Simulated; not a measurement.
# GdIn: one cell under several functionals

How much do pressure and electronic structure of GdIn hang on the functional? The cell is held and solved under LDA, r²SCAN, PBE. Some runs scale the volume too.

Computed with an electronic-structure code (DFT, scalar-relativistic, functionals as named in each step, unless a step's input says otherwise).

## 1. The structure to begin with

Symmetry: Pm-3m, No. 221, cubic system. Conventional cell: a = 3.800 Å, b = 3.800 Å, c = 3.800 Å, α = 90.00°, β = 90.00°, γ = 90.00°. Gd (site symmetry m-3m) is surrounded by 8 In at 3.29 Å. In (site symmetry m-3m) has 8 Gd at 3.29 Å as nearest neighbours.

Coordinates:

```
Gd In
1.0
     3.79966    0.00000    0.00000
     0.00000    3.79966    0.00000
     0.00000    0.00000    3.79966
Gd In
1 1
Direct
  0.00000 0.00000 0.00000
  0.50000 0.50000 0.50000
```

Atoms are numbered in the order of the input: Gd1, In2.

## 2. LDA, LAPW

Contents of input.yaml:

```yaml
crystal:
  lattice:
    - [3.79965897, 0.0, 0.0]
    - [0.0, 3.79965897, 0.0]
    - [0.0, 0.0, 3.79965897]
  atoms:
    - { symbol: Gd, position: [0.0, 0.0, 0.0], spin: 7.0 }
    - { symbol: In, position: [0.5, 0.5, 0.5] }
magnetization:
  spin_polarized: true
kpoints:
  mp_grid: { grid: [9, 9, 9] }
  band_path:
    path:
      - [0.0, 0.0, 0.0]
      - [0.0, 0.5, 0.0]
      - [0.5, 0.5, 0.0]
      - [0.0, 0.0, 0.0]
      - [0.5, 0.5, 0.5]
      - [0.0, 0.5, 0.0]
      - [0.5, 0.5, 0.5]
      - [0.5, 0.5, 0.0]
    npoints: 5
scf:
  occupations: { method: fermi_dirac, width: 0.05 }
hamiltonian:
  xc: lda
  pseudopotentials: { kind: all_electron, lapw: { basis_error: 0.001 } }
output:
  forces: true
  stress: true
  eigenvalues: true
```

## 3. LDA, PAW

Changes to input.yaml since step 2:

```diff
@@ -27,3 +27,3 @@
   xc: lda
-  pseudopotentials: { kind: all_electron, lapw: { basis_error: 0.001 } }
+  pseudopotentials: { kind: paw }
 output:
@@ -32 +32,2 @@
   eigenvalues: true
+  efg: { contact_densities: true }
```

## 4. r²SCAN, LAPW

Changes to input.yaml since step 3:

```diff
@@ -26,4 +26,4 @@
 hamiltonian:
-  xc: lda
-  pseudopotentials: { kind: paw }
+  xc: r2scan
+  pseudopotentials: { kind: all_electron, lapw: { basis_error: 0.001 } }
 output:
@@ -32,2 +32 @@
   eigenvalues: true
-  efg: { contact_densities: true }
```

## 5. r²SCAN, PAW

Changes to input.yaml since step 4:

```diff
@@ -27,3 +27,3 @@
   xc: r2scan
-  pseudopotentials: { kind: all_electron, lapw: { basis_error: 0.001 } }
+  pseudopotentials: { kind: paw }
 output:
@@ -32 +32,2 @@
   eigenvalues: true
+  efg: { contact_densities: true }
```

## 6. PBE, LAPW

Changes to input.yaml since step 5:

```diff
@@ -26,4 +26,4 @@
 hamiltonian:
-  xc: r2scan
-  pseudopotentials: { kind: paw }
+  xc: pbe
+  pseudopotentials: { kind: all_electron, lapw: { basis_error: 0.001 } }
 output:
@@ -32,2 +32 @@
   eigenvalues: true
-  efg: { contact_densities: true }
```

## 7. PBE, PAW

Changes to input.yaml since step 6:

```diff
@@ -27,3 +27,3 @@
   xc: pbe
-  pseudopotentials: { kind: all_electron, lapw: { basis_error: 0.001 } }
+  pseudopotentials: { kind: paw }
 output:
@@ -32 +32,2 @@
   eigenvalues: true
+  efg: { contact_densities: true }
```

## 8. PBE, LAPW, volume × 0.96

Contents of input.yaml:

```yaml
crystal:
  lattice:
    - [3.7483059321, 0.0, 0.0]
    - [0.0, 3.7483059321, 0.0]
    - [0.0, 0.0, 3.7483059321]
  atoms:
    - { symbol: Gd, position: [0.0, 0.0, 0.0], spin: 7.0 }
    - { symbol: In, position: [0.5, 0.5, 0.5] }
magnetization:
  spin_polarized: true
kpoints:
  mp_grid: { grid: [9, 9, 9] }
scf:
  occupations: { method: fermi_dirac, width: 0.05 }
hamiltonian:
  xc: pbe
  pseudopotentials: { kind: all_electron, lapw: { basis_error: 0.001 } }
output:
  forces: true
  stress: true
  eigenvalues: true
```

## 9. PBE, PAW, volume × 0.96

Changes to input.yaml since step 8:

```diff
@@ -16,3 +16,3 @@
   xc: pbe
-  pseudopotentials: { kind: all_electron, lapw: { basis_error: 0.001 } }
+  pseudopotentials: { kind: paw }
 output:
@@ -21 +21,2 @@
   eigenvalues: true
+  efg: { contact_densities: true }
```

(Steps that only read results are left out.)

Q: Predict the outcome of this session. Wanted: pressure, LDA; pressure, r²SCAN; pressure, PBE; pressure, PBE, LAPW, volume × 0.96.

As calculated:

| quantity | value |
| --- | --- |
| pressure, LDA (LAPW) | -4.43 GPa |
| pressure, r²SCAN (LAPW) | -0.38 GPa |
| pressure, PBE (LAPW) | 0.62 GPa |
| pressure, PBE, LAPW, volume × 0.96 | 3.07 GPa |

What this shows: LAPW pressures run LDA (-4.4 GPa) < r²SCAN (-0.4 GPa) < PBE (0.6 GPa); a lower pressure means a smaller equilibrium volume. A straight line through the two PBE volumes puts zero pressure near 27.71 Å³/atom. PAW stays within 0.02 GPa of LAPW; they differ most under r²SCAN. No U acts on the open f shell, so these are results of the method and may differ from the real material's. The magnetic state is the one reached from the start moments in this cell; it needn't be the ground state. Spin-orbit coupling is left out, though the cell holds Gd. With one magnetic atom in the cell only ferromagnetic order fits; the real order can differ.

Timing: 8 timed runs behind this (inputs of 2 atoms) needed 6.1 to 34 s of wall time each (median 18 s), on one thread (processor not recorded). The program was a development build.
